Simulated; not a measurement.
## Cu2O with a Cu vacancy: field gradients at two levels of theory

Cell: a supercell of Cu2O (cuprite type, Pn-3m) built from a COD entry, with the ions relaxed around the defect (PBE).

```
Cu O
1.0
     8.52000    0.00000    0.00000
     0.00000    8.52000    0.00000
     0.00000    0.00000    8.52000
Cu O
31 16
Cartesian
  1.0650 1.0650 5.3250
  1.0650 5.3250 1.0650
  1.0650 5.3250 5.3250
  5.3250 1.0650 1.0650
  5.3250 1.0650 5.3250
  5.3250 5.3250 1.0650
  5.3250 5.3250 5.3250
  1.0808 3.1334 3.1334
  1.0650 3.2128 7.4372
  1.0650 7.4372 3.2128
  1.0492 7.5166 7.5166
  5.3234 3.1953 3.1953
  5.3250 3.1714 7.4786
  5.3250 7.4786 3.1714
  5.3266 7.4547 7.4547
  3.1334 3.1334 1.0808
  3.1953 3.1953 5.3234
  3.2128 7.4372 1.0650
  3.1714 7.4786 5.3250
  7.4372 3.2128 1.0650
  7.4786 3.1714 5.3250
  7.5166 7.5166 1.0492
  7.4547 7.4547 5.3266
  3.1334 1.0808 3.1334
  3.2128 1.0650 7.4372
  3.1953 5.3234 3.1953
  3.1714 5.3250 7.4786
  7.4372 1.0650 3.2128
  7.5166 1.0492 7.5166
  7.4786 5.3250 3.1714
  7.4547 5.3266 7.4547
  0.1010 0.1010 0.1010
  -0.0035 -0.0035 4.2560
  -0.0035 4.2560 -0.0035
  0.0304 4.2298 4.2298
  4.2560 -0.0035 -0.0035
  4.2298 0.0304 4.2298
  4.2298 4.2298 0.0304
  4.2630 4.2630 4.2630
  2.0290 2.0290 2.0290
  2.1335 2.1335 6.3940
  2.1335 6.3940 2.1335
  2.0996 6.4202 6.4202
  6.3940 2.1335 2.1335
  6.4202 2.0996 6.4202
  6.4202 6.4202 2.0996
  6.3870 6.3870 6.3870
```

Sites (sets of like atoms) are named by element and the number of their first atom in this list.

First run. The numbers come from a DFT calculation (PBE, plane waves and PAW, scalar-relativistic, collinear spin, 420 eV cutoff, Γ-centred 2×2×2 k-points, Fermi–Dirac smearing 0.01 eV). Start moments as typed (μB): 0 0 0 0 0 0 0 0 0 0 0 0 0 0 0 0 0 0 0 0 0 0 0 0 0 0 0 0 0 0 0 0.5 0 0 0 0 0 0 0 0.5 0 0 0 0 0 0 0 by atom.

```
site  atom  V_zz (10²¹ V/m²)     η  m (μB)
 Cu1     1             -5.16  0.21    0.00
 Cu3     3             -4.83  0.09    0.00
 Cu7     7             -5.23  0.00    0.00
 Cu8     8             -4.88  0.16    0.00
 Cu9     9             -4.93  0.16    0.00
Cu12    12             -5.21  0.12    0.00
Cu13    13             -4.78  0.02    0.00
 O32    32             -3.86  0.00    0.00
 O33    33             -0.43  0.79    0.00
 O35    35             -0.23  0.20    0.00
 O39    39             -0.24  0.00    0.00
```

Second run. The same atoms and settings, except that the functional is r2SCAN and the cutoff is 500 eV.

Question: Given the first result, estimate the second.

Answer: 

| site | atom | V_zz | η | change of V_zz | m (μB) |
| --- | --- | --- | --- | --- | --- |
| Cu1 | 1 | -7.62 | 0.15 | -2.46 | 0.00 |
| Cu3 | 3 | -7.28 | 0.06 | -2.45 | 0.00 |
| Cu7 | 7 | -7.74 | 0.00 | -2.51 | 0.00 |
| Cu8 | 8 | -7.25 | 0.10 | -2.37 | 0.00 |
| Cu9 | 9 | -7.43 | 0.12 | -2.50 | 0.00 |
| Cu12 | 12 | -7.69 | 0.08 | -2.48 | 0.00 |
| Cu13 | 13 | -7.22 | 0.02 | -2.44 | 0.00 |
| O32 | 32 | -3.81 | 0.00 | +0.05 | 0.00 |
| O33 | 33 | -0.43 | 0.81 | 0.00 | 0.00 |
| O35 | 35 | -0.21 | 0.09 | +0.02 | 0.00 |
| O39 | 39 | -0.23 | 0.00 | +0.01 | 0.00 |

The largest change of V_zz is on Cu7, from -5.23 to -7.74. In per cent, |V_zz| changes by +47 to +51 on Cu, -1 on O (all sites that start above 2). The absolute magnetisation of the cell goes from 0.0 to 0.1 μB.

The defect repeats with the cell of 47 atoms, so it feels its images: sites between two images don't show the values beside a lone defect, and zeros or small values of η there can come from the images' arrangement. Cu carries a gradient in the pure host already, so the values there aren't the defect's effect alone. The relaxation keeps the symmetry of the vacancy's site, so distortions that break it, Jahn–Teller ones too, aren't explored. The defect cell has no gap above 0.1 eV on its mesh, so the values can hang on the smearing and the k-mesh. Semilocal functionals underestimate gradients at Cu(I) with two or three neighbours, in Cu₂O by a fifth to nearly a half.
For the first run: The start moments die out, and the run ends without spin.
For the second run: The program didn't check the stability of this electronic state in full, so a lower one may lie near. The run lost most of its start moments on O; a state with other moments may lie lower.

Cost: of two timed runs behind this (inputs of 47 atoms), the shorter needed 4.9 min of wall time and the longer 6.3 min, on 4 threads of Arm Neoverse V1. Launch command: `dft run input.yaml --threads 4 --pin off --max-ram 10240MiB --backend cpu --events-out ev --progress --plain --runs-dir out`. The machines were shared, so the times are rough. The program was a development build.
